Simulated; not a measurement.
# Quadrupolar parameters in AgIO₃

The cell is a Materials Project structure (computed, not necessarily an observed phase), taken as it stands.

```
CELL_PARAMETERS angstrom
6.64582 0.00000 0.00000
0.00000 8.44508 0.00000
0.00000 0.00000 5.91506
ATOMIC_POSITIONS crystal
Ag 0.50000 0.00000 0.00000
Ag 0.50000 0.50000 0.00000
Ag 0.00000 0.00000 0.50000
Ag 0.00000 0.50000 0.50000
I 0.01820 0.25000 0.01214
I 0.51820 0.25000 0.48786
I 0.48180 0.75000 0.51214
I 0.98180 0.75000 0.98786
O 0.16672 0.08551 0.13292
O 0.16672 0.41449 0.13292
O 0.39827 0.75000 0.21500
O 0.89827 0.75000 0.28500
O 0.66672 0.08551 0.36708
O 0.66672 0.41449 0.36708
O 0.33328 0.91449 0.63292
O 0.33328 0.58551 0.63292
O 0.10173 0.25000 0.71500
O 0.60173 0.25000 0.78500
O 0.83328 0.58551 0.86708
O 0.83328 0.91449 0.86708
```

Sites (sets of like atoms) are named by element and the number of their first atom in this list.

The numbers come from a DFT calculation (PBE, plane waves and PAW, scalar-relativistic, 420 eV cutoff, Γ-centred 3×3×4 k-points, Fermi–Dirac smearing 0.02 eV).

Conventions: |V_zz| ≥ |V_yy| ≥ |V_xx|, η = (V_xx − V_yy)/V_zz, C_Q = eQV_zz/h. Directions are in the Cartesian axes of the cell vectors above, for the atom listed; none is given where the gradient is under 0.02 or η is above 0.95.

```
site  first atom                              first shell  V_zz (10²¹ V/m²)     η  direction of V_zz (x, y, z)
  Ag           1                       6 O at 2.46–2.56 Å              2.51  0.24               0.08 0.96 0.28
   I           5                       3 O at 1.84–1.85 Å             -47.9  0.01              0.98 0.00 -0.19
  O9           9  1 I at 1.85 Å; also 2 Ag at 2.46–2.54 Å             13.73  0.35             -0.57 0.73 -0.38
 O11          11       1 I at 1.84 Å; also 2 Ag at 2.56 Å             14.13  0.31               0.28 0.00 0.96
```

At O9 and O11 V_zz points along its bond to I (within 3°) in each case. At I V_zz stands upright on the plane through its three neighbours (within 2°).

Without spin–orbit coupling the gradients at and beside I can be off by some per cent, at some sites by more.

The run behind this (20 atoms in its input) took 50 s of wall time on one thread of Arm Neoverse V2. Launch command: `dft run input.yaml --threads 1 --pin off --max-ram 2560MiB --backend cpu --events-out ev --progress --plain --runs-dir out`. The host was shared with other jobs. The program was a development build.
